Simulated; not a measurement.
## Point defect: Mg on a Be site in BeTe

All numbers below come from DFT PBE, scalar-relativistic, plane waves, PAW. Settings: 420 eV cutoff, 2×2×2 k-mesh, shifted by half a step, Gaussian smearing of 0.01 eV, collinear spin in charge +1, -1 alone.

Host crystal, relaxed:

```
Be Te
1.0
     3.99041    0.00000    0.00000
    -1.99521    3.45580    0.00000
     0.00000    0.00000    6.58570
Be Te
2 2
Direct
  0.66667 0.33333 0.50067
  0.33333 0.66667 0.00067
  0.66667 0.33333 0.87433
  0.33333 0.66667 0.37433
```

Supercell of 48 atoms, rows in host cell vectors: 0 2 1; -2 -2 1; 2 0 1. Atoms relax at the host's cell, keeping the symmetry that the supercell leaves at the site. The cell is small, so energies carry finite-size errors of tenths of an eV. The host's Kohn–Sham gap is 2.24 eV. Atoms are taken from and returned to the elements' standard states. Charged cells are corrected for image charges with the computed static dielectric tensor (mean 8.4) and aligned with the host's potential at far atoms (alignment terms reach 0.22 eV). No band-filling term is added, and the Fermi level counts from the host's valence band top.

Spin-orbit coupling is left out, which matters for the bands and energies of heavy elements. Starting moments were lost in some runs.

Defect: Mg on a Be site set at (0.667, 0.333, 0.501) of the host cell. Before relaxation its nearest neighbours are 3 Te at 2.45 Å, 1 Te at 2.46 Å.

| charge | E_f at the valence band top (eV) | over the neutral state (eV) | moment (μB) | largest move (Å) | atoms near the site |
| --- | --- | --- | --- | --- | --- |
| +1 | -0.06 | 0.37 | 0.00 | 0.26 | 4 Te at 2.70 Å |
| 0 | -0.43 | 0.00 | 0.00 | 0.26 | 4 Te at 2.70 Å |
| -1 | 2.07 | 2.49 | 0.50 | 0.26 | 3 Te at 2.70 Å, 1 Te at 2.71 Å |

Among the charges computed the stable one is 0 at the valence band top and stays so across the gap. In charge +1, -1 the extra carrier would gain by moving to a band edge of the host, so it isn't bound in the gap. In charge +1, -1 the cell has partly filled bands: a level of the defect may be part filled, the carrier may sit in the host's bands, or levels may cross between the k points, so transitions that involve it are doubtful. Fractional moments come from partly filled bands of the small cell.

Cost: 4 runs of about 59 core-minutes in all, on Arm Neoverse V1 (shared hosts).